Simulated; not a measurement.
**KSbF₆, one structure, two calculations**

Cell: a Materials Project structure (computed, not necessarily an observed phase), taken as it stands.

Space group P4_2/mcm (No. 132); a = 5.1885, c = 9.7064 Å.

| site | Wyckoff | site symmetry | x | y | z |
| --- | --- | --- | --- | --- | --- |
| K | 2d | -42m | 0.5000 | 0.5000 | 0.7500 |
| Sb | 2a | m.mm | 0.0000 | 0.0000 | 0.0000 |
| F5 | 8o | ..m | 0.8170 | 0.1830 | 0.1371 |
| F7 | 4i | m.2m | 0.2593 | 0.7407 | 0.5000 |

One atom of each set is listed.

First run. Computed with an electronic-structure code: DFT, PBE, plane waves and PAW, scalar-relativistic, 420 eV cutoff, Γ-centred 5×5×3 k-points, Fermi–Dirac smearing 0.02 eV.

```
site  V_zz (10²¹ V/m²)     η
   K              0.35  0.00
  Sb             -0.99  0.42
  F5             15.83  0.04
  F7             15.38  0.09
```

Second run. The same atoms and settings, except that the functional is r2SCAN and the cutoff is 500 eV.

Question: Given the first result, estimate the second.

Answer: 

```tsv
site	V_zz	η	change of V_zz
K	0.43	0.00	+0.08
Sb	-0.98	0.67	+0.01
F5	15.68	0.04	-0.15
F7	15.26	0.09	-0.12
```

The largest change of V_zz is on F5, from 15.83 to 15.68. In per cent, |V_zz| changes by -1 on Sb, -1 on F (all sites that start above 0.5). Where |V_zz| stays above 0.1, η moves most on Sb, from 0.42 to 0.67.

Without spin–orbit coupling (the program notes it for Sb) the gradients can shift by some per cent, and by up to a factor of two, as the program warns. With these PAW files V_zz is typically within 2 to 3 % of all-electron values, but misses above 10 % occur on Sb.
For the first run: At this cell the principal stresses reach 5 GPa in size with PBE, which can matter for small gradients. The largest force is 0.6 eV/Å, so the atoms aren't at the calculated equilibrium and relaxing them would move these values.

Timing: of two timed runs behind this (inputs of 16 atoms), the shorter took 27 s of wall time and the longer 52 s, on one thread of Arm Neoverse V1. Launch command: `dft run input.yaml --threads 1 --pin off --max-ram 2560MiB --backend cpu --events-out ev --progress --plain --runs-dir out`. The hosts were shared with other jobs. The program was a development build.
